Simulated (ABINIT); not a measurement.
Here is an ABINIT 10.8.3 (patched build) calculation.

File run.abi:

```
# Datasets: ground state, then fixed potential
ndtset 2

# Pseudopotentials
pp_dirpath "./"
pseudos "Cu.LDA_PW-JTH.xml, F.LDA_PW-JTH.xml"

# Structure
acell 6.5246575399 6.5246575399 6.5246575399 Angstrom
rprim
    -0.2860531742     0.2860531742     0.9145201819
     0.2860531742    -0.2860531742     0.9145201819
     0.2860531742     0.2860531742    -0.9145201819
ntypat 2
znucl 29 9
natom 3
typat 1 2 2
xred
     0.0000000000     0.0000000000     0.0000000000
     0.0000000000     0.5000000000     0.5000000000
     0.5000000000     0.0000000000     0.5000000000

# Plane-wave basis
ecut 707.496042 eV
pawecutdg 48.0

# Exchange and correlation
ixc 7

# Bands and occupations
occopt 3
tsmear 0.05 eV

# SCF cycle
nstep 100

# Output
iomode 3
prtwf 0
prteig 0
prtebands 0
enunit 1
prtden1 1

# Dataset 1
kptopt1 1
ngkpt1 10 10 10
nshiftk1 1
shiftk1 0.0 0.0 0.0
nband1 21
tolvrs1 1.0e-9

# Dataset 2: bands along G-X-Y-S-G-Z-S1-N-P-Y1-Z
iscf2 -2
getden2 1
nband2 27
nbdbuf2 4
tolwfr2 1.0e-11
kptopt2 -10
ndivsm2 5
prteig2 1
kptbounds2
     0.0000000000     0.0000000000     0.0000000000
    -0.5000000000     0.5000000000     0.0000000000
    -0.5000000000     0.5000000000    -0.0489189311
    -0.2744594655     0.2744594655    -0.2744594655
     0.0000000000     0.0000000000     0.0000000000
     0.5000000000     0.5000000000    -0.5000000000
     0.2744594655     0.7255405345    -0.7255405345
     0.0000000000     0.5000000000    -0.5000000000
    -0.2500000000     0.7500000000    -0.2500000000
     0.0489189311     0.9510810689    -0.5000000000
     0.5000000000     0.5000000000    -0.5000000000
```

Potentials or basis: JTH PAW LDA v2.0.

Launch:

```console
$ abinit run.abi > log 2>&1
```

Problem. Estimate the pressure.

Solution. -3.5 GPa.

Problem. Estimate the band gap on the k mesh.

Solution. None (metal or under the smearing width).

Levels at the corners of the path, in eV from the Fermi level:
| point | band 14 | band 15 | band 16 | band 17 | band 18 | band 19 | band 20 | band 21 |
| --- | --- | --- | --- | --- | --- | --- | --- | --- |
| Γ | -1.50 | -1.50 | -1.47 | -1.32 | 3.79 | 7.66 | 8.41 | 12.34 |
| X | -0.52 | -0.43 | -0.43 | 1.74 | 7.63 | 8.87 | 9.83 | 10.93 |
| Y | -0.53 | -0.46 | -0.45 | 1.67 | 7.58 | 8.71 | 9.90 | 10.61 |
| S | -1.31 | -0.68 | -0.46 | -0.20 | 6.91 | 7.02 | 8.52 | 10.08 |
| Γ | -1.50 | -1.50 | -1.47 | -1.32 | 3.79 | 7.66 | 8.41 | 12.34 |
| Z | -1.50 | -1.50 | -1.47 | -1.30 | 4.43 | 5.59 | 11.27 | 12.15 |
| S1 | -1.31 | -0.68 | -0.46 | -0.20 | 6.91 | 7.02 | 8.52 | 10.08 |
| N | -1.31 | -0.67 | -0.44 | -0.18 | 6.82 | 7.21 | 8.88 | 9.50 |
| P | -0.52 | -0.43 | -0.43 | 1.74 | 7.64 | 8.86 | 10.15 | 10.15 |
| Y1 | -0.53 | -0.46 | -0.45 | 1.67 | 7.58 | 8.71 | 9.90 | 10.61 |
| Z | -1.50 | -1.50 | -1.47 | -1.30 | 4.43 | 5.59 | 11.27 | 12.15 |

Caveat: an odd number of electrons without spin polarisation forces a metal; a magnetic or distorted state may lie lower; the run has no spin polarisation; semilocal functionals often make such compounds metallic where correlation or magnetic order opens a gap, which also shifts bond lengths. With open d or f shells a metallic result of LDA can be an artefact of self-interaction; +U or a hybrid may open a gap.

The LDA band structure behind this (3 atoms in its input) took 32 min of wall time on one thread of Arm Neoverse V1. The host was shared with other jobs, which can slow a run.
